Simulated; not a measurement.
## 4 guesses for HfTe₃ and where they end

The calculation used DFT PBE, scalar-relativistic, plane waves, PAW. All cells share a 420 eV cutoff and Γ-centred k meshes spaced at most about 0.3 Å⁻¹ (about 0.25 or finer for metals, 2π included). No spin polarisation in the final relaxations.

Each guess was relaxed in cell and atoms at zero pressure, within the symmetry of its start. All energies are static (0 K, no zero-point motion). Coordination counts Te atoms around Hf (those within 1.25 times the shortest such distance or 1.15 times the sum of covalent radii, 1.27 where that leaves under three).

```tsv
guess	made from	start group	V start (Å³/atom)	end group	V end (Å³/atom)	coordination at the end	gap on mesh (eV)	E over the lowest end (meV/atom)
1	random cell	P4mm	33.3	P4mm	47.4	Hf 5	0	480
2	random cell	Im-3m	38.1	?	?	?	?	?
3	random cell	Fmmm	30.2	Fmmm	28.6	Hf 6	0	725
4	a Materials Project cell	P2_1/m	30.6	P2_1/m	30.8	Hf 8	0	0
```

Guess 2 as it starts:

```cif
data_structure
_symmetry_space_group_name_H-M 'Im-3m'
_symmetry_Int_Tables_number 229
_cell_length_a 6.7320
_cell_length_b 6.7320
_cell_length_c 6.7320
_cell_angle_alpha 90.000
_cell_angle_beta 90.000
_cell_angle_gamma 90.000
_cell_volume 305.09
loop_
_atom_site_label
_atom_site_type_symbol
_atom_site_symmetry_multiplicity
_atom_site_Wyckoff_symbol
_atom_site_fract_x
_atom_site_fract_y
_atom_site_fract_z
_atom_site_occupancy
Hf1 Hf 2 a 0.00000 0.00000 0.00000 1
Te1 Te 6 b 0.50000 0.00000 0.00000 1
```

Q: Fill in the missing row: what does this guess relax into, and where does it rank?

A: It ends in space group Im-3m (No. 229), with a = 6.128 Å, 28.8 Å³/atom and no gap. It lies 0.72 eV/atom over the lowest end, above guess 1 and within the noise of guess 3. Counting Te atoms around Hf, this end has Hf 6 and the lowest (guess 4) has Hf 8. The lowest (guess 4) holds Te–Te pairs (shortest 2.89 Å); in this end the shortest Te–Te distance is 3.06 Å, near bonding range too.

```cif
data_structure
_symmetry_space_group_name_H-M 'P 1'
_symmetry_Int_Tables_number 1
_cell_length_a 5.3070
_cell_length_b 5.3070
_cell_length_c 5.3070
_cell_angle_alpha 109.471
_cell_angle_beta 109.471
_cell_angle_gamma 109.471
_cell_volume 115.06
loop_
_atom_site_label
_atom_site_type_symbol
_atom_site_fract_x
_atom_site_fract_y
_atom_site_fract_z
_atom_site_occupancy
Hf1 Hf 0.00000 0.00000 0.00000 1
Te1 Te 0.00000 0.50000 0.50000 1
Te2 Te 0.50000 0.00000 0.50000 1
Te3 Te 0.50000 0.50000 0.00000 1
```

Formation energies are uncorrected and refer to the elements' standard structures at the same level.

Q: Is the lowest end bound against the elements?

A: Yes: its formation energy is −0.62 eV/atom. Whether it is stable depends on the other phases of the system, which aren't compared here.

The k mesh leaves some 4 meV/atom of noise in the energy of each metallic cell. Weakly bound directions are ill-defined at this level, which has no dispersion term (P2_1/m, P4mm), and this can change margins and order among such cells. Spin–orbit coupling, which can matter for Hf and Te, is left out. The reference form of Te is held partly by dispersion forces, which this level lacks. Cells relaxed within their symmetry can be saddle points. Some structure types and database cells were kept out of the candidates from the start, so a known form may be missing.

Run times: 4 of the runs behind this (PBE cell relaxation; inputs of 4 to 8 atoms) needed 81 s to 14 min of wall time each, on one thread of Arm Neoverse V1. Launch command: `dft run input.yaml --threads 1 --pin off --max-ram 2560MiB --backend cpu --events-out ev --progress --plain --runs-dir out`. The hosts were shared, so the times are rough. The program was a development build.
